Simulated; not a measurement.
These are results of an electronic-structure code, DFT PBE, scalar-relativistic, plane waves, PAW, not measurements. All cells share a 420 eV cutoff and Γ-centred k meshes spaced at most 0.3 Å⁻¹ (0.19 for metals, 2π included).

Temperature and zero-point effects are left out. Larger cells and other orderings weren't all tried, so the list isn't exhaustive. For metals, differences of a few meV/atom aren't resolved. Spin–orbit coupling is left out. No run is spin-polarised.

4 distinct structures were compared, and only named types are asked about.

Task: Which is lower for Na₃Sb, the Cu3Au (L1_2) or the Na3As structure, and by how much?

Result: The Na3As structure, by 175 meV/atom. It takes 29.8 Å³/atom against 28.2.

Task: Which is lower for Na₃Sb, the Na3As or the Li3N structure, and by how much?

Result: The Na3As structure, by 84 meV/atom. It takes 29.8 Å³/atom against 39.8.

Task: Which is lower for Na₃Sb, the Li3N or the Cu3Au (L1_2) structure, and by how much?

Result: The Li3N structure, by 91 meV/atom. It takes 39.8 Å³/atom against 28.2.

Timing: 7 of the runs behind this (PBE cell relaxation; inputs of 2 to 8 atoms) took 9.9 s to 2.8 min of wall time each (median 36 s), on 1 to 4 threads of Arm Neoverse V1 or Intel Xeon 6975P-C (Granite Rapids), where recorded. Some hosts were shared, and the program was a development build.
